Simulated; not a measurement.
Structure: Li₂ZrN₂ (P-3m1) from a database structure, at its r2SCAN minimum. Space group P-3m1 (No. 164), trigonal; conventional cell a = 3.279 Å, c = 5.428 Å, 10.11 Å³ an atom. Around Li lie 4 N at 2.09–2.13 Å; around Zr lie 6 N at 2.25 Å; around N lie 4 Li at 2.09–2.13 Å and 3 Zr at 2.25 Å.

```yaml
crystal:
  lattice:
    - [3.27897, 0.00000, 0.00000]
    - [-1.63949, 2.83967, 0.00000]
    - [0.00000, 0.00000, 5.42792]
  atoms:
    - { symbol: Li, position: [0.66667, 0.33333, 0.38414] }
    - { symbol: Li, position: [0.33333, 0.66667, 0.61586] }
    - { symbol: Zr, position: [0.00000, 0.00000, 0.00000] }
    - { symbol: N, position: [0.66667, 0.33333, 0.77695] }
    - { symbol: N, position: [0.33333, 0.66667, 0.22305] }
```

5 runs of a PAW code on this cell differ in the functional (and in the settings that go with it). Levels are in eV from each run's valence top; v1 is the last filled band, c1 the first empty one.

Run A, mean stress -2.1 GPa (compression positive):

| point | v4 | v3 | v2 | v1 | c1 | c2 |
| --- | --- | --- | --- | --- | --- | --- |
| Γ | -3.10 | -0.42 | 0.00 | 0.00 | 4.86 | 4.86 |
| M | -2.75 | -2.62 | -1.49 | -1.24 | 3.60 | 7.33 |
| K | -3.53 | -2.35 | -2.35 | -1.33 | 5.00 | 6.56 |

Run B, mean stress 0.0 GPa (compression positive):

| point | v4 | v3 | v2 | v1 | c1 | c2 |
| --- | --- | --- | --- | --- | --- | --- |
| Γ | -2.84 | -0.39 | 0.00 | 0.00 | 3.35 | 3.35 |
| M | -2.52 | -2.30 | -1.33 | -1.10 | 2.24 | 5.65 |
| K | -3.17 | -2.15 | -2.15 | -1.13 | 3.57 | 4.94 |

Run C, mean stress -0.4 GPa (compression positive):

| point | v4 | v3 | v2 | v1 | c1 | c2 |
| --- | --- | --- | --- | --- | --- | --- |
| Γ | -2.95 | -0.41 | 0.00 | 0.00 | 3.94 | 3.94 |
| M | -2.62 | -2.46 | -1.41 | -1.17 | 2.77 | 6.30 |
| K | -3.35 | -2.25 | -2.25 | -1.23 | 4.11 | 5.57 |

Run D, mean stress -2.2 GPa (compression positive):

| point | v4 | v3 | v2 | v1 | c1 | c2 |
| --- | --- | --- | --- | --- | --- | --- |
| Γ | -3.05 | -0.41 | 0.00 | 0.00 | 4.14 | 4.14 |
| M | -2.70 | -2.58 | -1.46 | -1.22 | 2.89 | 6.59 |
| K | -3.47 | -2.31 | -2.31 | -1.29 | 4.28 | 5.82 |

Run E, mean stress +1.6 GPa (compression positive):

| point | v4 | v3 | v2 | v1 | c1 | c2 |
| --- | --- | --- | --- | --- | --- | --- |
| Γ | -2.77 | -0.39 | 0.00 | 0.00 | 2.97 | 2.97 |
| M | -2.45 | -2.27 | -1.30 | -1.09 | 1.88 | 5.19 |
| K | -3.13 | -2.12 | -2.12 | -1.11 | 3.15 | 4.50 |

Question: Match the runs to PBE, r2SCAN, HSE06, DDH-PBE0, PBE0.

Answer: A is PBE0, B is r2SCAN, C is DDH-PBE0, D is HSE06, E is PBE. In order of the gap: PBE 1.74, r2SCAN 2.12, DDH-PBE0 2.64, HSE06 2.77, PBE0 3.48 eV. The stress vanishes for r2SCAN, which relaxed the cell.

(Simulation; spin polarisation is off.)

Spin-orbit coupling is left out.

The stress of a hybrid is loosely converged in these runs.

The meshes of the hybrids are coarse, so their gaps aren't converged to the digits shown.

Cost: 8 timed runs behind this (inputs of 5 atoms) needed 0.82 to 32 s of wall time each (median 8.5 s), on 4 threads of AMD EPYC 9R45 (Zen 5). For example: PBE band structure, 0.82 s; r2SCAN single point, 1.5 s; PBE relaxation, 3.4 s; r2SCAN relaxation, 4.6 s; PBE0 single point, 21 s; HSE06 single point, 21 s. Launch command: `dft run input.yaml --threads 4 --pin off --max-ram 5529MiB --backend cpu --events-out ev --progress --plain --runs-dir out`. Each time covers all that its run computed. The hosts were shared with other jobs. The program was a development build.
